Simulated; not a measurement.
**ThH3**

Computed with an electronic-structure code (plane waves, PAW, 420 eV cutoff): LDA, scalar-relativistic, no spin polarisation, Γ-centred 12×12×12 mesh, 0.05 eV Gaussian smearing. The datasets are the program's generated set soft_2.

```
H Th
1.0
    -1.73062    1.73062    3.23818
     1.73062   -1.73062    3.23818
     1.73062    1.73062   -3.23818
H Th
3 1
Direct
  0.75000 0.25000 0.50000
  0.25000 0.75000 0.50000
  0.50000 0.50000 0.00000
  0.00000 0.00000 0.00000
```

The chain of runs began from a structure of the Materials Project database, expanded in volume; all values here are this work's own. Such entries can be computed or ordered models and not known phases.

The run above is the reference. The same cell was run again with other input settings; several of them aren't fit for production, so the rows show the settings' effect and aren't properties of the material.

| keys changed | outcome | ΔE (meV/atom) | P (GPa) | gap on the mesh (eV) | cell moment (μB) | largest force component (eV/Å) | SCF iterations | rough core-seconds | new warnings |
| --- | --- | --- | --- | --- | --- | --- | --- | --- | --- |
| none (reference) | converged | 0.0 | 0.0 | metal | – | 0.000 | – | – | – |
| scf.occupations.width: 0.05 → 0.3; scf.algorithm: "direct_min"; scf.lower_state_search: "standard" | converged | -0.1 | 0.1 | metal | – | 0.000 | 6 | 24 | – |
| scf.algorithm: "direct_min" | converged | 0.0 | 0.0 | metal | – | 0.000 | 6 | 22 | – |

ΔE is the energy with the smearing extrapolated to zero. It is left out where the change alters the Hamiltonian or the spin treatment. The varied runs start from atomic densities (corrected by the program's trained start where that serves), with the default search for lower states unless a row changes it.

Problem. What happens with these changes: scf.algorithm: "density_mixing"; kpoints.mp_grid.grid: [12, 12, 12] → [4, 4, 4]?

Solution. outcome converged, ΔE (meV/atom) 9.7, P (GPa) 0.4, gap on the mesh (eV) metal, largest force component (eV/Å) 0.000, SCF iterations 6, rough core-seconds 1.5.

Problem. What happens with these changes: kpoints.mp_grid.grid: [12, 12, 12] → [8, 8, 8]?

Solution. outcome converged, ΔE (meV/atom) -1.5, P (GPa) -0.1, gap on the mesh (eV) metal, largest force component (eV/Å) 0.000, SCF iterations 6, rough core-seconds 3.

Changing scf.algorithm only steers the path to self-consistency, so the energy stays within 0.5 meV/atom.

1 further run (cut off, refused for memory, with changed atoms or starts, or in doubt) is left out.

Of the reference: Spin–orbit coupling, which matters for such heavy elements, is left out. The cell is a metal with an odd number of electrons, and spin polarisation wasn't tried.
